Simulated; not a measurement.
The system is Cs2AgBiBr6.

```xyz
10
Lattice="0.0000 5.6161 5.6161 5.6161 0.0000 5.6161 5.6161 5.6161 0.0000" Properties=species:S:1:pos:R:3 pbc="T T T"
Bi    0.0000    0.0000    0.0000
Cs    8.4242    8.4242    8.4242
Cs    2.8081    2.8081    2.8081
Ag    5.6161    5.6161    5.6161
Br    5.6161    5.6161    8.4180
Br    5.6161    5.6161    2.8142
Br    2.8142    5.6161    5.6161
Br    5.6161    8.4180    5.6161
Br    8.4180    5.6161    5.6161
Br    5.6161    2.8142    5.6161
```

```yaml
Program: an electronic-structure code
Task: relaxation of cell and atoms
Functional: RPBE
Potentials_or_basis: built-in PAW
Cutoff: "420 eV (not typed: the program's choice for these potentials)"
k_mesh: 3 × 3 × 3
Occupations: fermi-dirac, width 0.05 eV
Spin: no spin polarisation
```

At the start: volume 35.43 Å³/atom.

Problem. How do energy, volume and symmetry change on relaxing?

Solution. It ends after 5 steps and the volume is 41.05 Å³/atom (+15.9 %); space group Fm-3m (No. 225, to 0.05 Å).

The path:
```tsv
step	energy change (eV)	largest force (eV/Å)	volume (Å³)
1	0.0000	0.2467	354.27
2	-0.4103	0.3098	388.98
3	-0.5100	0.0107	407.40
4	-0.5114	0.0010	410.45
5	-0.5143	0.0007	410.45
```

Final structure:
```xyz
10
Lattice="0.0000 5.8985 5.8985 5.8985 0.0000 5.8985 5.8985 5.8985 0.0000" Properties=species:S:1:pos:R:3 pbc="T T T"
Bi    0.0000    0.0000    0.0000
Cs    8.8478    8.8478    8.8478
Cs    2.9493    2.9493    2.9493
Ag    5.8985    5.8985    5.8985
Br    5.8985    5.8985    8.8760
Br    5.8985    5.8985    2.9211
Br    2.9211    5.8985    5.8985
Br    5.8985    8.8760    5.8985
Br    8.8760    5.8985    5.8985
Br    5.8985    2.9211    5.8985
```

Caveat: the volume moved by over 15 %; the plane-wave basis is chosen anew once the cell has moved, so the energies of steps on either side of that aren't comparable; the PAW data sets come from PBE, with cores solved anew for the run's functional, which leaves a small shift of forces and pressure.

Run time: the RPBE cell relaxation behind this (10 atoms in its input) took 7.6 s of wall time on 4 threads of Intel Xeon Platinum 8488C (Sapphire Rapids), with a peak memory of 0.97 GiB. The command was `dft run input.yaml --threads 4 --pin off --max-ram 11264MiB --backend cpu --events-out ev --progress --plain --runs-dir out`. The host was shared with other jobs. The program was a development build.
